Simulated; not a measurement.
## NaGa4: do energies and stresses tell the same story?

These are results of an electronic-structure code, DFT PBEsol, scalar-relativistic, plane waves, PAW, not measurements.

Settings: cutoff 420 eV, Γ-centred mesh 12×12×12 on the computed 5-atom cell, Gaussian smearing of 0.10 eV; no spin polarisation.

Relaxed cell: I4/mmm, a = 4.184 Å, b = 4.184 Å, c = 11.154 Å, α = 90.00°, β = 90.00°, γ = 90.00°, 5 atoms in the primitive cell. Whether it is the stable form of this composition wasn't checked.

Energies at zero smearing and pressures from the stress tensor, at volumes with shape and atoms relaxed:
```csv
V (Å³/atom),E − E(first) (meV/atom),P (GPa)
17.185,0.00,8.33
17.771,-25.43,5.67
18.357,-41.91,3.46
18.943,-51.02,1.60
19.528,-53.93,0.02
20.114,-51.45,-1.32
20.700,-44.44,-2.43
21.481,-29.56,-3.58
```

**Question.** Check P = −dE/dV between neighbouring volumes, and get the bulk modulus from the pressures alone.

**Answer.** With 1 eV/Å³ = 160.2 GPa:
| middle V (Å³/atom) | −ΔE/ΔV (GPa) | mean P (GPa) |
| --- | --- | --- |
| 17.478 | 6.954 | 7.000 |
| 18.064 | 4.508 | 4.562 |
| 18.650 | 2.492 | 2.530 |
| 19.236 | 0.796 | 0.814 |
| 19.821 | -0.679 | -0.650 |
| 20.407 | -1.918 | -1.877 |
| 21.091 | -3.053 | -3.004 |

The two differ by 0.05 GPa at most. The mean of two end pressures misses the average over a step by about ΔV² P″/12, up to 0.04 GPa here; with that taken off 0.02 GPa remains. Around V = 19.528 Å³/atom, the two neighbours give B = −V ΔP/ΔV = 19.528 × 2.93 / 1.172 = 48.8 GPa, against B0 = 48.0 GPa from the Birch–Murnaghan fit of the energies.

Wall-clock times with 5 atoms in the input, where recorded: PBEsol fixed-volume relaxation (7 runs), 94 s to 2.7 min each on one thread of AMD EPYC 7R43 (Zen 3); PBEsol cell relaxation, 3 min on one thread of Arm Neoverse V1; PBEsol single point, 3.1 min on one thread of AMD EPYC 7R43 (Zen 3). This isn't a like-for-like benchmark. The hosts were shared, so the times are rough. The program was a development build.
